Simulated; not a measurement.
# TlI: a single-point run

Wanted: a converged single-point run for TlI, and a check of what comes out. The structure is shown as the input types it.

Computed with an electronic-structure code (density functional or hybrid calculation with the settings of its input, plane waves (as first typed), unless a step's input says otherwise).

1 further run of the same task is left out (it didn't finish).

### Step 1. The starting structure

Symmetry: Pm-3m, No. 221, cubic system. The conventional cell has a = 4.186 Å, b = 4.186 Å, c = 4.186 Å, α = 90.00°, β = 90.00°, γ = 90.00°. Around Tl (site symmetry m-3m) lie 8 I at 3.63 Å. Around I (site symmetry m-3m) lie 8 Tl at 3.63 Å.

Structure file:

```cif
data_structure
_symmetry_space_group_name_H-M 'P 1'
_symmetry_Int_Tables_number 1
_cell_length_a 4.1864
_cell_length_b 4.1864
_cell_length_c 4.1864
_cell_angle_alpha 90.000
_cell_angle_beta 90.000
_cell_angle_gamma 90.000
_cell_volume 73.37
loop_
_atom_site_label
_atom_site_type_symbol
_atom_site_fract_x
_atom_site_fract_y
_atom_site_fract_z
_atom_site_occupancy
Tl1 Tl 0.00000 0.00000 0.00000 1
I1 I 0.50000 0.50000 0.50000 1
```

### Step 2. The run

The input, input.yaml:

```yaml
crystal:
  lattice:
    - [4.1864248313, 0.0, 0.0]
    - [0.0, 4.1864248313, 0.0]
    - [0.0, 0.0, 4.1864248313]
  atoms:
    - { symbol: Tl, position: [0.0, 0.0, 0.0] }
    - { symbol: I, position: [0.5, 0.5, 0.5] }
kpoints:
  mp_grid: { grid: [1, 1, 1] }
hamiltonian:
  xc: pbesol
scf:
  occupations: { method: fixed }
  n_extra_bands: 4
output:
  forces: true
  stress: true
  eigenvalues: true
```

Started as:

```bash
> dft run input.yaml --threads 4 --pin off --max-ram 3686MiB --backend cpu --events-out ev --progress --plain --runs-dir out
```

Q: Will this input give a usable result? If not, why, and what should change?

The run converged and reported no error. Convergence says nothing about whether the input makes sense.

In the input, kpoints.mp_grid.grid is [1, 1, 1]. Band dispersion is ignored when only one k-point is used.

Run again and compare: set kpoints.mp_grid.grid to [4, 4, 4].

Time and hardware: of two timed runs behind this (inputs of 2 atoms), the shorter took 2.9 s of wall time and the longer 5.1 s, on 4 threads (processor not recorded). Among them: PBEsol single point, 5.1 s. The program was a development build.
